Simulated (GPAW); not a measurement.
Runs of GPAW 26.7.0 on KBr. Symmetry: Fm-3m, No. 225, cubic system. The conventional cell has a = 6.600 Å, b = 6.600 Å, c = 6.600 Å, α = 90.00°, β = 90.00°, γ = 90.00°. Around Br (site symmetry m-3m) lie 6 K at 3.30 Å. K (site symmetry m-3m) has 6 Br at 3.30 Å as nearest neighbours. 

| task | level | potentials or basis | spin | cell | k mesh | cutoff (eV) | eigensolver | maxiter | optimizer | fmax | max steps | other keys | gap on the mesh (eV) | pressure (GPa) | relaxed volume (Å³/atom) |
| --- | --- | --- | --- | --- | --- | --- | --- | --- | --- | --- | --- | --- | --- | --- | --- |
| relaxation of cell and atoms | BLYP+D4 | PAW data sets generated in the run's folder for this functional, pw | off | relaxed to -2 GPa | 7 × 7 × 7 | 600 | davidson | 150 | BFGS | 0.02 eV/Å | 100 | - | (c) | -1.9 | - |
| band structure | r2SCAN | GPAW PAW data sets (gpaw-data 1.2.1), pw | SOC, no magnetisation | as given | 5 × 5 × 5 | 600 | - | 150 | - | - | - | - | (a) | 0.0 | - |
| relaxation of cell and atoms | revPBE+D3(BJ) | the program's PAW data sets (release 1.2.1) made for this functional, pw | off | relaxed | 7 × 7 × 7 | 600 | - | 150 | BFGS | 0.05 eV/Å | 60 | - | 4.73 | 0.1 | - |
| one-shot levels on a semilocal density | r2SCAN | GPAW PAW data sets (gpaw-data 1.2.1), pw | off | as given | 4 × 4 × 4 | 450 | - | 50 | - | - | - | several, not listed | 5.08 | - | - |
| relaxation of cell and atoms | PBEsol+D3(BJ) | PAW data sets generated in the run's folder for this functional, pw | off | relaxed | 7 × 7 × 7 | 600 | - | 150 | BFGS | 0.02 eV/Å | 60 | - | 4.51 | 0.0 | (b) |
| relaxation of cell and atoms | RPBE+D3(BJ) | the program's PAW data sets (release 1.2.1) made for this functional, pw | off | relaxed | 7 × 7 × 7 | 600 | - | 150 | LBFGS | 0.02 eV/Å | 60 | - | 5.67 | 0.0 | 27.24 |
| relaxation of cell and atoms | revPBE+D4 | the program's PAW data sets (release 1.2.1) made for this functional, pw | off | relaxed to 20 GPa | 7 × 7 × 7 | 600 | - | 150 | LBFGS | 0.01 eV/Å | 40 | - | 5.10 | 20.0 | - |
| band structure | r2SCAN | GPAW PAW data sets (gpaw-data 1.2.1), pw | off | as given | 7 × 7 × 7 | 600 | - | 150 | - | - | - | - | 5.08 | 0.0 | - |

Alike in all rows: smearing fermi-dirac 0.05 eV.

Fill in the values left out.

(a) 4.91; (b) 33.02; (c) 3.89.

Caveats: the real-space grid changes only in steps as the cell moves (some runs); an odd mesh through Γ misses points on the zone boundary, where band edges often lie (some runs); the volume moved by over 15 % at a fixed basis, so the end points are rough (some runs); the PAW data sets were made with another functional, which shifts forces and pressure a little (some runs); spin-orbit coupling was added after a scalar SCF, so levels and gaps hold it while energy, forces, pressure and moments don't (some runs); this program's spin-orbit splittings come out too wide for heavy elements (some runs); the relaxation stopped at its first step, so nothing moved (some runs).

A k mesh can miss the band edges, and rows without SOC leave out spin-orbit coupling on Br.

Runs at the PBE level aren't shown here.

Cost: 8 timed runs behind this (inputs of 2 atoms) needed 16 s to 2.3 min of wall time each (median 79 s), on one thread of Intel Xeon Platinum 8488C (Sapphire Rapids). Of these: revPBE+D3(BJ) cell relaxation, 16 s; PBEsol+D3(BJ) cell relaxation, 42 s; RPBE+D3(BJ) cell relaxation, 43 s; revPBE+D4 cell relaxation, 76 s; BLYP+D4 cell relaxation, 82 s; r2SCAN band structure (2 runs), 1.9 to 2.3 min each. Each time covers all that its run computed. The hosts were shared with other jobs, which can slow a run.
